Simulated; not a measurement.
## Ag: the effect of functional

Ag:

```xyz
2
Lattice="2.8702 0.0000 0.0000 -1.4351 2.4857 0.0000 0.0000 0.0000 4.6922" Properties=species:S:1:pos:R:3 pbc="T T T"
Ag    1.4351    0.8286    3.5192
Ag    0.0000    1.6571    1.1731
```

This isn't the form of Ag at room conditions, which is fcc.

The cell isn't the ideal one: volume scaled by 0.94.

Alike in all runs:

| Item | Value |
| --- | --- |
| Program | unnamed code |
| Task | single point |
| Potentials or basis | all-electron LAPW, scalar-relativistic |
| Cutoff | 244 eV (chosen from the basis error) |
| Basis error allowed | 0.001 eV/atom |
| k mesh | 10 × 10 × 6 |
| Occupations | fermi-dirac, width 0.05 eV |
| Spin | no spin polarisation |

```tsv
functional	pressure (GPa)
LDA	?
PBEsol	-0.1
r2SCAN	4.2
```

Question: What does the run with functional LDA give?

Answer: Pressure -4.9 GPa.

Wall times with 2 atoms in the input: r2SCAN single point, 14 s; LDA single point, 16 s; PBEsol single point, 18 s. They ran on one thread of Intel Xeon at 2.7 GHz. This isn't a like-for-like benchmark. The hosts were shared, so the times are rough. The program was a development build.
